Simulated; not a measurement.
Runs of the program on EuAl4. Symmetry: I4/mmm, No. 139, tetragonal system. The conventional cell has a = 4.336 Å, b = 4.336 Å, c = 11.192 Å, α = 90.00°, β = 90.00°, γ = 90.00°. Around Eu (site symmetry 4/mmm) lie 16 Al at 3.32 to 3.54 Å. Al (site symmetry 4mm) is surrounded by 5 Al at 2.56 to 2.65 Å. Al (site symmetry -4m2) is surrounded by 4 Al at 2.65 Å. The cell is a database's computed one.

| task | level | potentials or basis | cell | cutoff (eV) | gap on the mesh (eV) | pressure (GPa) | moment (μB) | relaxed volume (Å³/atom) | largest force (eV/Å) |
| --- | --- | --- | --- | --- | --- | --- | --- | --- | --- |
| relaxation of cell and atoms | PBEsol | built-in PAW | relaxed | 420 | none | 0.0 | 6.94 | 20.44 | - |
| projected density of states | PBEsol | built-in PAW | as given | 420 | none | -1.6 | 6.95 | - | 0.15 |
| projected density of states | r2SCAN | built-in PAW | as given | 500 | none | -0.1 | 7.05 | - | 0.04 |
| relaxation of cell and atoms | PBEsol | JTH PAW | relaxed | 690 | none | 0.0 | (a) | (b) | - |
| relaxation of cell and atoms | PBEsol | built-in PAW earlier set | relaxed | 900 | none | 0.0 | 6.94 | 20.44 | - |

Alike in all rows: spin collinear, ferromagnetic start; k mesh 9 × 9 × 9; smearing fermi-dirac 0.05 eV.

Question: Estimate the missing entries.

Answer: (a) 6.92; (b) 20.32.

Caveats: spin-orbit coupling is left out, which moves the levels of the heavy elements; without U or exact exchange the f levels are misplaced, which can close gaps and shift moments and volumes; the PAW data sets come from PBE, with cores solved anew for the run's functional, which leaves a small shift of forces and pressure (some runs); the plane-wave basis is chosen anew once the cell has moved, so the energies of steps on either side of that aren't comparable (some runs); the density of states is complete only up to the lowest level of the last band computed (some runs); the magnetic or orbital state may not be the lowest (some runs).

A k mesh can miss the band edges, and the runs leave out spin-orbit coupling on Eu.

A gap of «none» marks a metal or a gap under the smearing width.

Not every run made on this cell is shown here.

Cost: 5 timed runs behind this (inputs of 5 atoms) took 49 s to 9.9 min of wall time each (median 2 min), on 1 to 2 threads of Arm Neoverse V2 or Intel Xeon at 2.3 GHz. Launch command of the longest: `dft run input.yaml --threads 1 --pin off --max-ram 3584MiB --backend cpu --events-out ev --progress --plain --runs-dir out`. The hosts were shared, so the times are rough. The program was a development build.
